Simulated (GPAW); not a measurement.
# GaAs (P6_3mc) in GPAW: notebook

Aim: see how the results for GaAs move with the level of theory and the settings. Levels: SCAN, PBE. Tasks: band structure, equation of state, RPA correlation energy.

Program: GPAW 26.7.0. These are calculated values, not measurements. Logs are shortened: lines on timing, memory, paths and dates and some standing lists are left out, and cuts for length are marked. The log counts tension as positive stress, the text compression.

## Step 1: The structure

Symmetry: P6_3mc, No. 186, hexagonal system. Conventional cell: a = 3.994 Å, b = 3.994 Å, c = 6.586 Å, α = 90.00°, β = 90.00°, γ = 120.00°. Around As (site symmetry 3m) lie 4 Ga at 2.45 to 2.46 Å. Ga (site symmetry 3m) is surrounded by 4 As at 2.45 to 2.46 Å.

Measurements of this composition are mostly on another form, of space group No. 216.

## Step 2: Band structure, SCAN, spin-orbit coupling, no magnetisation

The input, run.py:

```python
import numpy as np
from ase.dft.bandgap import bandgap
from ase.io import read, write
from ase.units import GPa
from gpaw import GPAW, PW
from gpaw.spinorbit import soc_eigenstates

atoms = read('GaAs.cif')

calc = GPAW(mode=PW(600),
            xc='MGGA_X_SCAN+MGGA_C_SCAN',
            kpts={'size': (6, 6, 3), 'gamma': True},
            occupations={'name': 'fermi-dirac', 'width': 0.05},
            nbands=18,
            convergence={'density': 1e-05, 'energy': 1e-05},
            maxiter=150,
            txt='gpaw.txt')
atoms.calc = calc
energy = atoms.get_potential_energy()
forces = atoms.get_forces()
stress = atoms.get_stress()
calc.write('gs.gpw')
write('result.traj', atoms)
print(f'Energy: {energy:.6f} eV')
print('Forces (eV/A):')
print(forces.round(4))
print('Stress (GPa):', (stress / GPa).round(3))
print('Fermi level:', round(calc.get_fermi_level(), 4), 'eV')
print(f'Gap: {bandgap(calc)[0]:.4f} eV, direct: {bandgap(calc, direct=True)[0]:.4f} eV')

path = atoms.cell.bandpath('GMKGALHA,LM,KH', npoints=60, eps=1e-4)
bs_calc = calc.fixed_density(kpts=path, symmetry='off', nbands=34,
                             convergence={'bands': 'CBM+6.0', 'eigenstates': 1e-6}, txt='bands.txt')
bs = bs_calc.band_structure()
bs.write('bs.json')
print(f'Gap on the path: {bandgap(bs_calc)[0]:.4f} eV')

soc = soc_eigenstates(bs_calc, theta=90, phi=0, ignore_xc_potential=True)
np.savetxt('soc_bands.dat', soc.eigenvalues(), fmt='%.4f')
mesh = soc_eigenstates('gs.gpw', theta=90, phi=0, ignore_xc_potential=True)
np.savetxt('soc_mesh.dat', mesh.eigenvalues(), fmt='%.4f')
print('Fermi level with spin-orbit coupling:', round(mesh.fermi_level, 4), 'eV')
```

The input, GaAs.cif:

```cif
data_GaAs
_cell_length_a 3.99359044
_cell_length_b 3.99359044
_cell_length_c 6.58610919
_cell_angle_alpha 90.00000000
_cell_angle_beta 90.00000000
_cell_angle_gamma 120.00000000
_space_group_name_H-M_alt 'P1'
_space_group_name_Hall 'P 1'
_space_group_IT_number 1
loop_
_space_group_symop_operation_xyz
'x,y,z'
loop_
_atom_site_label
_atom_site_type_symbol
_atom_site_symmetry_multiplicity
_atom_site_Wyckoff_symbol
_atom_site_fract_x
_atom_site_fract_y
_atom_site_fract_z
_atom_site_occupancy
As1 As 1 a 0.6666666667 0.3333333333 0.8740159000 1
As2 As 1 a 0.3333333333 0.6666666667 0.3740159000 1
Ga1 Ga 1 a 0.6666666667 0.3333333333 0.4999841000 1
Ga2 Ga 1 a 0.3333333333 0.6666666667 0.9999841000 1
```

Potentials or basis: GPAW PAW data sets (gpaw-data 1.2.1), pw.

On the command line:

```
$ OMP_NUM_THREADS=1 python run.py
```

gpaw.txt:

```text
__  _  _
 | _ |_)|_||  |
 |__||  | ||/\| - 26.7.0

Input parameters:
  mode=PW(ecut=600.0),
  convergence={'density': 1e-05, 'energy': 1e-05},
  kpts=MonkhorstPack(size=(6, 6, 3), gamma=True),
  maxiter=150,
  nbands=18,
  occupations=Occupations(name='fermi-dirac', width=0.05),
  xc=XC(name='MGGA_X_SCAN+MGGA_C_SCAN')

Diagonalizing LCAO Hamiltonian
Converting LCAO to pw mode

        Ga
            As

            Ga
        As

Atoms  # Å, Bohr magnetons
|   | symbol |         x |        y |        z |    initial magnetic moments |
|---|--------|-----------|----------|----------|-----------------------------|
| 0 |     As |  1.996795 | 1.152850 | 5.756364 | ( 0.0000,  0.0000,  0.0000) |
| 1 |     As | -0.000000 | 2.305701 | 2.463310 | ( 0.0000,  0.0000,  0.0000) |
| 2 |     Ga |  1.996795 | 1.152850 | 3.292950 | ( 0.0000,  0.0000,  0.0000) |
| 3 |     Ga | -0.000000 | 2.305701 | 6.586004 | ( 0.0000,  0.0000,  0.0000) |

Unit cell  # Å
| periodic |         x |        y |        z |  lengths |     angles |
|----------|-----------|----------|----------|----------|------------|
|      yes |  3.993590 | 0.000000 | 0.000000 | 3.993590 |  90.000000 |
|      yes | -1.996795 | 3.458551 | 0.000000 | 3.993590 |  90.000000 |
|      yes |  0.000000 | 0.000000 | 6.586109 | 6.586109 | 120.000000 |

Number of symmetries: 6
Symmetry operations  # r_c * U_cc + t_c -> r_c
|   | kind |            matrix            |
|---|------|------------------------------|
| 0 |  σ   |  1, 1, 0,  0,-1, 0,  0, 0, 1 |
| 1 |  E   |  1, 0, 0,  0, 1, 0,  0, 0, 1 |
| 2 |  C3  |  0, 1, 0, -1,-1, 0,  0, 0, 1 |
| 3 |  σ   |  0,-1, 0, -1, 0, 0,  0, 0, 1 |
| 4 |  σ   | -1, 0, 0,  1, 1, 0,  0, 0, 1 |
| 5 |  C3  | -1,-1, 0,  1, 0, 0,  0, 0, 1 |

BZ-sampling:
  Number of BZ points: 108
  Number of IBZ points: 17

  Monkhorst-Pack size: [6, 6, 3]
  Monkhorst-Pack shift: [0.08333333333333333, 0.08333333333333333, 0.0]

K-points  # in reciprocal-cell coordinates
|     |                                coordinates |     weight |
|-----|--------------------------------------------|------------|
|   0 | (  0.00000000,   0.00000000,   0.00000000) | 0.00925926 |
|   1 | (  0.00000000,   0.00000000,   0.33333333) | 0.01851852 |
|   2 | (  0.16666667,   0.00000000,  -0.33333333) | 0.05555556 |
|   3 | (  0.16666667,   0.00000000,   0.00000000) | 0.05555556 |
|   4 | (  0.16666667,   0.00000000,   0.33333333) | 0.05555556 |
|   5 | (  0.33333333,  -0.16666667,   0.00000000) | 0.05555556 |
|   6 | (  0.33333333,  -0.16666667,   0.33333333) | 0.11111111 |
|   7 | (  0.33333333,   0.00000000,  -0.33333333) | 0.05555556 |
|   8 | (  0.33333333,   0.00000000,   0.00000000) | 0.05555556 |
|   9 | (  0.33333333,   0.00000000,   0.33333333) | 0.05555556 |
| ... |                                            |            |
|  16 | (  0.50000000,   0.50000000,   0.33333333) | 0.05555556 |

Plane wave coefficients: 3051
Cutoff: 600.0 eV

Spin-components: 1 (collinear spins)
Bands:           18
Projectors:      20
Spin-degeneracy: 2
Datatype:        complex128

Parallelization:
  kpt:    1
  domain: 1
  band:   1

Density:
  Valence electrons: 16.0
  Components: 1
  Grid points: [24 24 40]
  Charge: 0.0  # |e|

Potential:
  Grid points: [24 24 40]

species:
  As:
    name:    Arsenic
    Z:       33.0
    valence: 5
    core:    28
    charge:  0.0  # [|e|]
    compensation charges:
      type: gauss
      rc: 0.33  # [Å]
      lmax: 2
    cutoffs:
      filter: 1.87  # [Å]
      core: 2.96  # [Å]
    projectors
    | kind |    occ | energy [eV] | rcut [Å] |
    |------|--------|-------------|----------|
    |   4s |  2.000 |     -14.487 |    1.058 |
    |   4p |  3.000 |      -5.196 |    1.058 |
    |    s |        |      12.725 |    1.058 |
    |    p |        |      22.016 |    1.058 |
    |    d |        |       0.000 |    1.058 |

    Using partial waves for As as LCAO basis

  Ga:
    name:    Gallium
    Z:       31.0
    valence: 3
    core:    28
    charge:  0.0  # [|e|]
    compensation charges:
      type: gauss
      rc: 0.37  # [Å]
      lmax: 2
    cutoffs:
      filter: 2.06  # [Å]
      core: 4.17  # [Å]
    projectors
    | kind |    occ | energy [eV] | rcut [Å] |
    |------|--------|-------------|----------|
    |   4s |  2.000 |      -8.945 |    1.164 |
    |   4p |  1.000 |      -2.580 |    1.164 |
    |    s |        |      18.266 |    1.164 |
    |    p |        |      24.631 |    1.164 |
    |    d |        |       0.000 |    1.164 |

    Using partial waves for Ga as LCAO basis

Reference energy: -228775.290258  # eV

eigensolver:
  PPCG
  Converge bands: occupied
  niter=2

density mixing:
  MSR1-Mixer
  Pratt-step length: 0.05
  Maximum mixing coefficient: 0.75
  Old densities: 10
  SVD Regularization: 0.005
  Good broyden scale: 1.0
  Trust region scale: 1.0
  Backstep threshold: 4.0
  History deletion threshold: 6.0
  Fourier metric: weight=20.0, sigma=0.015

occupation numbers:
  Fermi-Dirac:
    width: 0.0500  # eV

poisson solver:
  ecut: 4800.0  # eV

xc functional:
  name: MGGA_X_SCAN+MGGA_C_SCAN with 2 nearest neighbor stencil

convergence criteria:
- Maximum integral of absolute [dens]ity change: 1e-05 electrons / valence electron
- Maximum [total energy] change in last 3 cyles: 1e-05 eV / valence electron
- Maximum integral of absolute [eigenst]ate change: 4e-08 eV^2 / valence electron
maximum number of iterations: 150

SCF iterations
|iter     | |      energy | eigst |  dens |
|---------|-|-------------|-------|-------|
|iter:   1| |  -70.898995 | -0.55 |       |
|iter:   2| |  -69.113495 | -1.77 | -0.91 |
|iter:   3| |  -69.196014 | -2.04 | -0.95 |
|iter:   4| |  -69.271529 | -2.15 | -1.15 |
|iter:   5| |  -69.204995 | -2.22 | -1.30 |
|iter:   6| |  -69.217737 | -3.36 | -2.00 |
|iter:   7| |  -69.219413 | -4.09 | -2.41 |
|iter:   8| |  -69.219540 | -5.45 | -3.16 |
|iter:   9| |  -69.219547c| -6.04 | -3.34 |
|iter:  10| |  -69.219547c| -7.29 | -4.11 |
|iter:  11| |  -69.219547c| -8.24c| -4.46 |
|iter:  12| |  -69.219547c| -7.72c| -4.96 |
|iter:  13| |  -69.219547c| -8.66c| -5.47c|

Converged in 13 steps
Energy contributions relative to reference atoms: (reference = -228775.290258)

Energy contributions:
  Kinetic:          55.287574
  Coulomb:         -48.700821
  Zero:             -0.031908
  External:          0.000000
  Xc:              -75.774388
  Entropy:          -0.000009
  Spinorbit:         0.000000
  ----------------------------
  Free energy:     -69.219552
  Extrapolated:    -69.219547

dipole moment: (-0.000034, -0.000059, 20.641479)  # |e|*Ang

Fermi level: 5.112
Eigenvalues  # (at kpt = [0.000, 0.000, 0.000])
| band index |      eig [eV] | occ [0-2] |
|------------|---------------|-----------|
|          0 |        -8.543 |     2.000 |
|          1 |        -6.868 |     2.000 |
|          2 |        -2.211 |     2.000 |
|          3 |         3.394 |     2.000 |
|          4 |         3.394 |     2.000 |
|          5 |         4.505 |     2.000 |
[... 8 lines left out ...]
|         14 |        10.436 |     0.000 |
|         15 |        12.433 |     0.000 |
|        ... |               |           |
|         17 |        13.137 |     0.000 |

Gap: 0.794 eV
Transition (v -> c):
  (s=0, k=0, n=7, [0.00, 0.00, 0.00]) -> (s=0, k=0, n=8, [0.00, 0.00, 0.00])
No difference between direct/indirect transitions

Forces  # eV/Ang
|        x |        y |        z |
|----------|----------|----------|
| -0.00000 |  0.00000 | -0.02443 |  # As   0
|  0.00000 | -0.00000 | -0.02442 |  # As   1
| -0.00000 |  0.00000 |  0.01363 |  # Ga   2
|  0.00000 | -0.00000 |  0.01362 |  # Ga   3

Stress tensor  # eV/Ang^3
|         x |         y |         z |
|-----------|-----------|-----------|
| -0.001866 |  0.000000 | -0.000000 |
|  0.000000 | -0.001866 | -0.000000 |
| -0.000000 | -0.000000 | -0.001227 |

# Writing to gs.gpw (mode='')
```

It took 3.3 min on 1 thread of Arm Neoverse V1, shared host; peak memory 0.45 GiB.

What came out:

| Property | Result |
| --- | --- |
| Free energy | -69.2196 eV |
| Pressure | 0.3 GPa |
| Largest force | 0.024 eV/Å |
| Band gap on the k mesh | 0.67 eV, direct |
| Band gap along the path | 0.67 eV, direct |

Forces on the atoms (eV/Å):
```
As   0.000  0.000 -0.024
As   0.000  0.000 -0.024
Ga   0.000  0.000  0.014
Ga   0.000  0.000  0.014
```

Levels at the corners of the path, in eV from the valence-band top:
```csv
point,band 12,band 13,band 14,band 15,band 16,band 17,band 18,band 19,band 20,band 21
Γ,-0.44,-0.11,-0.11,0.00,0.00,0.67,0.67,0.87,0.87,3.53
M,-2.94,-2.60,-2.60,-1.39,-1.39,1.43,1.43,2.49,2.49,3.93
K,-3.28,-3.28,-3.25,-3.02,-3.02,2.31,2.31,4.84,5.07,5.07
Γ,-0.44,-0.11,-0.11,0.00,0.00,0.67,0.67,0.87,0.87,3.53
A,-0.97,-0.75,-0.75,-0.75,-0.75,1.61,1.61,1.61,1.61,4.42
L,-2.43,-2.26,-2.26,-2.26,-2.26,1.39,1.39,1.39,1.39,3.10
H,-4.05,-1.96,-1.96,-1.91,-1.91,2.20,2.20,2.24,2.24,4.87
A,-0.97,-0.75,-0.75,-0.75,-0.75,1.61,1.61,1.61,1.61,4.42
L,-2.43,-2.26,-2.26,-2.26,-2.26,1.39,1.39,1.39,1.39,3.10
M,-2.94,-2.60,-2.60,-1.39,-1.39,1.43,1.43,2.49,2.49,3.93
K,-3.28,-3.28,-3.25,-3.02,-3.02,2.31,2.31,4.84,5.07,5.07
H,-4.05,-1.96,-1.96,-1.91,-1.91,2.20,2.20,2.24,2.24,4.87
```

Caveat: spin-orbit coupling was added after a scalar SCF, so levels and gaps hold it while energy, forces, pressure and moments don't; this program's spin-orbit splittings come out too wide for heavy elements; the PAW data sets were made with another functional, which shifts forces and pressure a little.

(Continued in part 2 of 3.)
